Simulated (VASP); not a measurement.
# NaHF2 (R-3m) in VASP: notebook

One crystal, NaHF2, is run at these levels: PBE; tasks: single point.

Program: VASP 6.6.1. These are calculated values, not measurements. Logs are shortened: lines on timing, memory, paths and dates and some standing lists are left out, and cuts for length are marked.

### 1 The crystal as given

The structure is trigonal, space group R-3m (No. 166). Conventional cell: a = 3.474 Å, b = 3.474 Å, c = 13.750 Å, α = 90.00°, β = 90.00°, γ = 120.00°. Na (site symmetry -3m) is surrounded by 6 F at 2.32 Å. F (site symmetry 3m) has 1 H at 1.13 Å as nearest neighbours. Around H (site symmetry -3m) lie 2 F at 1.13 Å.

### 2 Single point, PBE

The input, INCAR:

```
ADDGRID = T
ALGO = Normal
EDIFF = 1E-6
ENCUT = 450
GGA = PE
ISIF = 2
ISMEAR = 0
LASPH = T
LCHARG = F
LREAL = F
LWAVE = F
NELM = 100
PREC = Accurate
SIGMA = 0.05
```

The input, KPOINTS:

```
k-points
0
Gamma
  4 4 4
```

The input, POSCAR:

```
NaHF2
1.0
    1.7370000000      1.0028574176      4.5833333333
   -1.7370000000      1.0028574176      4.5833333333
    0.0000000000     -2.0057148352      4.5833333333
Na F H
1 2 1
Direct
    0.0000000000      0.0000000000      0.0000000000
    0.5824000000      0.5824000000      0.5824000000
    0.4176000000      0.4176000000      0.4176000000
    0.5000000000      0.5000000000      0.5000000000
```

Potentials or basis: VASP PAW PBE potentials, release 64 (Na_pv, F, H).

On the command line:

```sh
> cat potpaw_PBE.64/Na_pv/POTCAR potpaw_PBE.64/F/POTCAR potpaw_PBE.64/H/POTCAR > POTCAR
> mpirun -np 1 vasp_std > vasp.out
```

OUTCAR:

```text
EDIFF = 1E-6
   ENCUT = 450
   GGA = PE
   ISIF = 2
   ISMEAR = 0
   LASPH = T
   LREAL = F
   NELM = 100
   PREC = Accurate

 Found     13 irreducible k-points:

 Following reciprocal coordinates:
            Coordinates               Weight
  0.000000  0.000000  0.000000      1.000000
  0.250000 -0.000000  0.000000      6.000000
  0.500000 -0.000000  0.000000      3.000000
  0.250000  0.250000  0.000000      6.000000
  0.500000  0.250000  0.000000     12.000000
 -0.250000  0.250000  0.000000      6.000000
   k-points           NKPTS =     13   k-points in BZ     NKDIM =     13   number of bands    NBANDS=     15
   number of dos      NEDOS =    301   number of ions     NIONS =      4
   total plane-waves  NPLWV =  46656
   dimension x,y,z NGX =    36 NGY =   36 NGZ =   36
   dimension x,y,z NGXF=    72 NGYF=   72 NGZF=   72
   ions per type =               1   2   1
   NGX,Y,Z   is equivalent  to a cutoff of  11.96, 11.96, 11.96 a.u.
   NGXF,Y,Z  is equivalent  to a cutoff of  23.93, 23.93, 23.93 a.u.
 SYSTEM =  unknown system
   PREC   = accura    normal or accurate (medium, high low for compatibility)
   ISTART =      0    job   : 0-new  1-cont  2-samecut
   ICHARG =      2    charge: 1-file 2-atom 10-const
   ISPIN  =      1    spin polarized calculation?
   LNONCOLLINEAR =      F non collinear calculations
   LSORBIT =      F    spin-orbit coupling
   LASPH  =      T    aspherical Exc in radial PAW
   ENCUT  =  450.0 eV  33.07 Ry    5.75 a.u.   8.65  8.65  8.65*2*pi/ulx,y,z
   NELM   =    100;   NELMIN=  2; NELMDL= -5     # of ELM steps
   EDIFF  = 0.1E-05   stopping-criterion for ELM
   LREAL  =      F    real-space projection
   EDIFFG = 0.1E-04   stopping-criterion for IOM
   NSW    =      0    number of steps for IOM
   IBRION =     -1    ionic relax: 0-MD 1-quasi-New 2-CG
   NFREE  =      0    steps in history (QN), initial steepest desc. (CG)
   ISIF   =      2    stress and relaxation
   ISYM   =      2    0-nonsym 1-usesym 2-fastsym
   POTIM  = 0.5000    time-step for ionic-motion
   TEBEG  =    0.0;   TEEND  =   0.0 temperature during run
   PSTRESS=    0.0 pullay stress
   NELECT =      22.0000    total number of electrons
   NUPDOWN=      -1.0000    fix difference up-down
   EMIN   =  10.00;   EMAX   =-10.00  energy-range for DOS
   EFERMI =   0.00;   METHOD = LEGACY
   ISMEAR =     0;   SIGMA  =   0.05  broadening in eV -4-tet -1-fermi 0-gaus
   EFERMI_NEDOS =   21; number of points for ismear=-14 and -15
   IALGO  =     38    algorithm
   IMIX   =      4    mixing-type and parameters
     AMIX     =   0.40;   BMIX     =  1.00
     AMIX_MAG =   1.60;   BMIX_MAG =  1.00
  volume/ion in A,a.u.               =      11.98        80.82
  Fermi-wavevector in a.u.,A,eV,Ry     =   1.263063  2.386844 21.705771  1.595329
  Thomas-Fermi vector in A             =   2.396440
   LORBIT       =      0    0 simple, 1 ext, 2 COOP (PROOUT), +10 PAW based schemes
   GGA     = PE    functional components
   LHFCALC =     F    Hartree Fock is set to
   AEXX    =    0.0000 exact exchange contribution
   IVDW    =     0    specifies the selected vdW correction
   LEPSILON=     F    determine dielectric tensor
   LRPA    =     F    only Hartree local field effects (RPA)
 non-spin polarized calculation
 Gauss-broadening in eV      SIGMA  =   0.05
  energy-cutoff  :      450.00
  volume of cell :       47.90
 maximum number of plane-waves:      1046
 NGX is ok and might be reduce to    36
   NGX = 17   NGY = 17   NGZ = 17

 number of electron      22.0000001 magnetization

 Free energy of the ion-electron system (eV)
  ---------------------------------------------------
  ext. energy  EPLUGINS =         0.00000000
  ---------------------------------------------------
  free energy    TOTEN  =       -17.34340189 eV

  energy without entropy =      -17.34340189  energy(sigma->0) =      -17.34340189

 E-fermi :  -3.6570     XC(G=0):  -8.0671

 val. band max:       -3.9038102172   @ k =   0.5000   0.5000   0.5000
 cond. band min:       3.0481730547   @ k =   0.0000   0.0000   0.0000
 fundamental gap:      6.9519832719
 Fermi energy:        -3.6569649763

 k-point     1 :       0.0000    0.0000    0.0000
  band No.  band energies     occupation
      1     -24.4384      2.00000
      2     -23.3275      2.00000
      3     -22.3430      2.00000
      4     -22.3430      2.00000
      5     -22.1367      2.00000
      6      -8.8749      2.00000
      7      -4.4180      2.00000
      8      -4.4180      2.00000
      9      -4.1290      2.00000
     10      -4.1290      2.00000
     11      -4.0597      2.00000
     12       3.0482      0.00000
     13       9.3645      0.00000
     14      10.5642      0.00000
     15      13.7539      0.00000

 k-point     2 :       0.2500   -0.0000    0.0000
  band No.  band energies     occupation
      1     -24.4476      2.00000
      2     -23.2297      2.00000
      3     -22.3517      2.00000
      4     -22.3150      2.00000
      5     -22.2358      2.00000
      6      -8.7050      2.00000
      7      -5.0176      2.00000
      8      -4.5007      2.00000
      9      -4.3448      2.00000
     10      -4.1752      2.00000
     11      -4.0830      2.00000
     12       4.5469      0.00000
     13       9.6710      0.00000
     14      11.2487      0.00000
     15      11.6168      0.00000

 k-point     3 :       0.5000   -0.0000    0.0000
  band No.  band energies     occupation
      1     -24.4519      2.00000
      2     -23.1027      2.00000
      3     -22.3878      2.00000
      4     -22.3603      2.00000
      5     -22.2611      2.00000
      6      -8.5241      2.00000
      7      -5.5219      2.00000
      8      -4.5801      2.00000
      9      -4.4133      2.00000
     10      -4.2469      2.00000
     11      -4.2194      2.00000
     12       7.2333      0.00000
     13       7.9417      0.00000
     14      11.3397      0.00000
     15      11.6532      0.00000

 k-point     4 :       0.2500    0.2500    0.0000
  band No.  band energies     occupation
      1     -24.4117      2.00000
      2     -23.3025      2.00000
      3     -22.3519      2.00000
      4     -22.3366      2.00000
      5     -22.1817      2.00000
      6      -8.6333      2.00000
      7      -4.9461      2.00000
      8      -4.6117      2.00000
      9      -4.4312      2.00000
     10      -4.1976      2.00000
     11      -4.0538      2.00000
     12       4.7477      0.00000
     13       8.9709      0.00000
     14      11.4825      0.00000
     15      12.3233      0.00000

 k-point     5 :       0.5000    0.2500    0.0000
  band No.  band energies     occupation
      1     -24.3819      2.00000
      2     -23.2896      2.00000
      3     -22.3827      2.00000
      4     -22.3198      2.00000
      5     -22.1927      2.00000
      6      -8.4667      2.00000
      7      -5.2721      2.00000
      8      -4.8350      2.00000
      9      -4.4989      2.00000
     10      -4.3771      2.00000
     11      -4.1274      2.00000
     12       7.0656      0.00000
     13       9.1890      0.00000
     14      10.0209      0.00000
     15      11.3083      0.00000

 k-point     6 :      -0.2500    0.2500    0.0000
  band No.  band energies     occupation
      1     -24.4193      2.00000
      2     -23.2135      2.00000
      3     -22.3822      2.00000
      4     -22.2962      2.00000
      5     -22.2513      2.00000
      6      -8.5447      2.00000
      7      -5.2532      2.00000
      8      -4.8429      2.00000
      9      -4.4783      2.00000
     10      -4.3186      2.00000
     11      -4.1009      2.00000
     12       6.6443      0.00000
     13       9.6365      0.00000
     14      10.3700      0.00000
     15      11.7001      0.00000

 [... further k-points ...]

------------------------ aborting loop because EDIFF is reached ----------------------------------------

  FORCE on cell =-STRESS in cart. coord.  units (eV):
  Direction    XX          YY          ZZ          XY          YZ          ZX
  --------------------------------------------------------------------------------------
  -------------------------------------------------------------------------------------
  Total       -0.3424645     -0.3424645      0.6928196      0.0000000      0.0000000      0.0000000
  in kB      -11.4539269    -11.4539269     23.1717608      0.0000000      0.0000000      0.0000000
  external PRESSURE =       0.0879690 kB  Pullay stress =       0.0000000 kB

 VOLUME and BASIS-vectors are now :
 -----------------------------------------------------------------------------
  energy-cutoff  :      450.00
  volume of cell :       47.90
      direct lattice vectors                 reciprocal lattice vectors
     1.737000000  1.002857418  4.583333333     0.287852619  0.166191787  0.072727273
    -1.737000000  1.002857418  4.583333333    -0.287852619  0.166191787  0.072727273
     0.000000000 -2.005714835  4.583333333     0.000000000 -0.332383575  0.072727273

 POSITION                                       TOTAL-FORCE (eV/Angst)
 -----------------------------------------------------------------------------------
      0.00000      0.00000      0.00000        -0.000000      0.000000     -0.000000
      0.00000      0.00000      8.00800        -0.000000      0.000000      0.364436
      0.00000      0.00000      5.74200        -0.000000     -0.000000     -0.364436
      0.00000      0.00000      6.87500         0.000000      0.000000      0.000000
 -----------------------------------------------------------------------------------
    total drift:                               -0.000000      0.000000      0.000000

  FREE ENERGIE OF THE ION-ELECTRON SYSTEM (eV)
  ---------------------------------------------------
  free  energy   TOTEN  =       -17.3434018923 eV

  energy  without entropy=      -17.3434018923  energy(sigma->0) =      -17.34340189
```

Run time: 40 s. Hardware: 1 thread of AMD EPYC, shared host; peak memory 0.24 GiB.

The run converged, but some of its settings lie outside the range that counts as converged, so its numbers aren't taken as properties of the crystal.

Results:

```yaml
Free_energy: -17.3434 eV
Largest_force: 0.364 eV/Å
Band_gap_on_the_k_mesh: 6.95 eV, indirect (least direct gap 7.11 eV)
```

Caveat: the k mesh is coarse (spacing up to 0.53 Å⁻¹), so the values aren't converged; the cutoff is under 1.25 times the usual one of these potentials, so pressure, stress and relaxed cells hold a basis-set (Pulay) error.

### 3 Single point, PBE

INCAR: that of step 2 with these lines changed.

```diff
@@ -1,2 +1,2 @@
-ADDGRID = T
+ADDGRID = F
 ALGO = Normal
@@ -7,3 +7,3 @@
 ISMEAR = 0
-LASPH = T
+LASPH = F
 LCHARG = F
```

KPOINTS is that of step 2.

POSCAR is that of step 2.

Potentials or basis: VASP PAW PBE potentials, release 64 (Na_pv, F, H).

On the command line:

```sh
> cat potpaw_PBE.64/Na_pv/POTCAR potpaw_PBE.64/F/POTCAR potpaw_PBE.64/H/POTCAR > POTCAR
> mpirun -np 1 vasp_std > vasp.out
```

Wall time 26 s (1 thread of AMD EPYC, shared host); peak memory 0.16 GiB.

These settings aren't checked as converged: the numbers below hold their error.

What came out:

```yaml
Free_energy: -17.3421 eV
Largest_force: 0.361 eV/Å
Band_gap_on_the_k_mesh: 6.95 eV, indirect (least direct gap 7.12 eV)
```

Caveat: the k mesh is coarse (spacing up to 0.53 Å⁻¹), so the values aren't converged; the cutoff is under 1.25 times the usual one of these potentials, so pressure, stress and relaxed cells hold a basis-set (Pulay) error.
